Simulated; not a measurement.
# LuPd3: how the settings move a single-point run

How sensitive is a single-point run of LuPd3 to its settings? A reference run comes first, then two runs with altered input.

Method: reference: DFT, PBE, all-electron PAW with datasets made for the crystal, scalar-relativistic.

**1. The structure to begin with**

It takes space group Pm-3m (No. 221, cubic). Conventional cell: a = 4.029 Å, b = 4.029 Å, c = 4.029 Å, α = 90.00°, β = 90.00°, γ = 90.00°. Around Lu (site symmetry m-3m) lie 12 Pd at 2.85 Å. Around Pd (site symmetry 4/mmm) lie 4 Lu at 2.85 Å and 8 Pd at 2.85 Å.

As a file:

```xyz
4
Lattice="4.0290 0.0000 0.0000 0.0000 4.0290 0.0000 0.0000 0.0000 4.0290" Properties=species:S:1:pos:R:3 pbc="T T T"
Lu    0.0000    0.0000    0.0000
Pd    0.0000    2.0145    2.0145
Pd    2.0145    0.0000    2.0145
Pd    2.0145    2.0145    0.0000
```

**2. Reference**

File input.yaml:

```yaml
crystal:
  lattice:
    - [4.029, 0.0, 0.0]
    - [0.0, 4.029, 0.0]
    - [0.0, 0.0, 4.029]
  atoms:
    - { symbol: Lu, position: [0.0, 0.0, 0.0] }
    - { symbol: Pd, position: [0.0, 0.5, 0.5] }
    - { symbol: Pd, position: [0.5, 0.0, 0.5] }
    - { symbol: Pd, position: [0.5, 0.5, 0.0] }
kpoints:
  mp_grid: { grid: [10, 10, 10] }
  band_path:
    path:
      - [0.0, 0.0, 0.0]
      - [0.0, 0.5, 0.0]
      - [0.5, 0.5, 0.0]
      - [0.0, 0.0, 0.0]
      - [0.5, 0.5, 0.5]
      - [0.0, 0.5, 0.0]
      - [0.5, 0.5, 0.5]
      - [0.5, 0.5, 0.0]
    npoints: 8
scf:
  occupations: { method: fermi_dirac, width: 0.05 }
hamiltonian:
  xc: pbe
  pseudopotentials: { kind: all_electron, datasets: crystal }
output:
  forces: true
  stress: true
  eigenvalues: true
  efg: { contact_densities: true }
```

Run with:

```console
$ dft run input.yaml --threads 1 --pin off --max-ram 4096MiB --backend cpu --events-out ev --progress --plain --runs-dir out
```

**3. Changing settings: occupations.method cold, occupations.width 0.001, xc rpbe**

input.yaml, as its differences from that of step 2:

```diff
@@ -24,5 +24,5 @@
 scf:
-  occupations: { method: fermi_dirac, width: 0.05 }
+  occupations: { method: cold, width: 0.001 }
 hamiltonian:
-  xc: pbe
+  xc: rpbe
   pseudopotentials: { kind: all_electron, datasets: crystal }
```

**4. Variant: xc pbesol**

input.yaml, as its differences from that of step 2:

```diff
@@ -26,3 +26,3 @@
 hamiltonian:
-  xc: pbe
+  xc: pbesol
   pseudopotentials: { kind: all_electron, datasets: crystal }
```

What does the calculation give? Wanted: for each run, ending; energy change; pressure; gap; force.

**Answer**, as computed:

```tsv
run	ending	energy change	pressure (GPa)	gap (eV)	force (eV/Å)	cycles	time
reference	converged	-	6.6	0.00	0.00	12	52 s
1: occupations.method cold, occupations.width 0.001, xc rpbe	converged	not comparable	10.8	0.00	0.00	13	60 s
2: xc pbesol	converged	not comparable	-1.3	0.00	0.00	12	52 s
```

Residual by cycle in the longest SCF loop of each run; runs are numbered as in the table. The quantity is the density residual dr2, in eV.

```tsv
cycle	reference	run 1	run 2
1	5.74	4.5	7.67
2	0.225	0.197	0.249
3	0.158	0.131	0.194
4	0.0879	0.0391	0.109
5	0.0648	0.0228	0.0892
6	0.00406	0.00158	0.00624
8	1.7e-4	1.2e-4	1.4e-4
9	7.2e-6	4.7e-6	8.3e-6
10	8.9e-7	2.8e-6	1.2e-6
11	1.2e-7	2.2e-8	1.6e-7
12	5.6e-8	1.6e-8	6.5e-8
13	-	3.0e-9	-
```

What this shows: The pressure spans -1.3 to 10.8 GPa over the reference and the converged variants.

Timing: 3 timed runs behind this (inputs of 4 atoms) took 52 to 60 s of wall time each, on one thread of Intel Xeon Platinum 8488C (Sapphire Rapids). The hosts were shared with other jobs. The program was a development build.
